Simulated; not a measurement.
RbLaS2, DFT, LDA, all-electron LAPW, scalar-relativistic, run on 1 thread of Arm Neoverse V2 on a shared host.

The geometry is COD entry 4030785, unchecked; take it as a test cell. The listed cell was then made from it by scaling, straining or moving an atom.

Command: `dft run input.yaml --threads 1 --pin off --max-ram 4096MiB --backend cpu --events-out ev --progress --plain --runs-dir out`

```yaml
crystal:
  lattice:
    - [2.1050410323, 1.2153460067, 7.64333]
    - [-2.1050410323, 1.2153460067, 7.64333]
    - [0.0, -2.4306920133, 7.64333]
  atoms:
    - { symbol: Rb, position: [0.0, 0.0, 0.0] }
    - { symbol: La, position: [0.5, 0.5, 0.5] }
    - { symbol: S, position: [0.2337, 0.2337, 0.2337] }
    - { symbol: S, position: [0.7663, 0.7663, 0.7663] }
kpoints:
  mp_grid: { grid: [7, 7, 7] }
  band_path:
    path:
      - [0.0, 0.0, 0.0]
      - [0.5, 0.5, 0.5]
      - [0.8164777652, 0.1835222348, 0.5]
      - [0.5, -0.1835222348, 0.1835222348]
      - [0.5, 0.0, 0.0]
      - [0.0, 0.0, 0.0]
      - [0.3417611174, -0.3417611174, 0.0]
      - [0.6582388826, 0.0, 0.3417611174]
      - [0.5, 0.0, 0.5]
    npoints: 5
scf:
  occupations: { method: fermi_dirac, width: 0.01 }
hamiltonian:
  xc: lda
  pseudopotentials: { kind: all_electron, lapw: { basis_error: 0.0005 } }
output:
  forces: true
  stress: true
  eigenvalues: true
```

(1) How large is the problem that the program sets up?

(2) About how long does it take, and how much memory does it use?

Results:

(1) 44 irreducible k-points, 683 plane waves at Γ, 51 bands.

(2) 57 s of wall time for 10 SCF iterations, with a peak of 0.53 GiB. Times on shared machines scatter by tens of per cent.
